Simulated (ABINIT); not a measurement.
The system is InTe.

```
Te In
1.0
     0.00000    3.08000    3.08000
     3.08000    0.00000    3.08000
     3.08000    3.08000    0.00000
Te In
1 1
Cartesian
  3.0800 3.0800 3.0800
  0.0000 0.0000 0.0000
```

Program: ABINIT 10.8.3 (patched build). Alike in all runs: cell as given; cutoff (eV) 463; smearing fermi-dirac 0.05 eV. Hardware: 1 thread of Arm Neoverse V1, on a shared host.

Q: Order these runs on this cell by their wall time, lowest first.
A. task band structure; level BP86; potentials or basis JTH PAW PBE v2.0; spin off; k mesh 8 × 8 × 8
B. task single point; level PBEsol; potentials or basis JTH PAW PBE v2.0; spin off; k mesh 10 × 10 × 10
C. task band structure; level revPBE; potentials or basis JTH PAW PBE v2.0; spin SOC, no magnetisation; k mesh 8 × 8 × 8
D. task single point; level LDA; potentials or basis JTH PAW LDA v2.0; spin off; k mesh 5 × 5 × 5

A: D (6.2 s), B (29 s), A (67 s), C (320 s).

Runs at the PBE level aren't shown here.
